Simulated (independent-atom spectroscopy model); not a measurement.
# X-ray fluorescence of MgCd

Material: MgCd, density 5.328 g/cm³ (from a cell in the Crystallography Open Database). Calculated with the Sherman equation for a thick sample under monochromatic light: primary fluorescence only, ideal detector. Only a fixed set of main lines is modelled (Kα, Kβ; from Sc Lℓ, Lη, Lα, Lβ1-4,6,15, Lγ1-3; from Gd Mα and Mβ, which are rough), and Siegbahn partners within 80 eV are merged at their weighted mean. Lines under 1 keV or 0.3 % are left out.

Conditions: 59.54 keV photons, incidence 90°, take-off 30° from the surface.

```csv
energy (keV),assignment,relative intensity,depth (μm)
22.984,Cd Kα2,52.2,68
23.174,Cd Kα1,100.0,70
26.083,"Cd Kβ1,3",35.4,89
26.644,Cd Kβ2,6.6,93
```

The depth is the 1/e sampling depth of each line in this geometry.

No peak is listed for Mg: its lines are not excited, lie outside the range or fall under the cut.
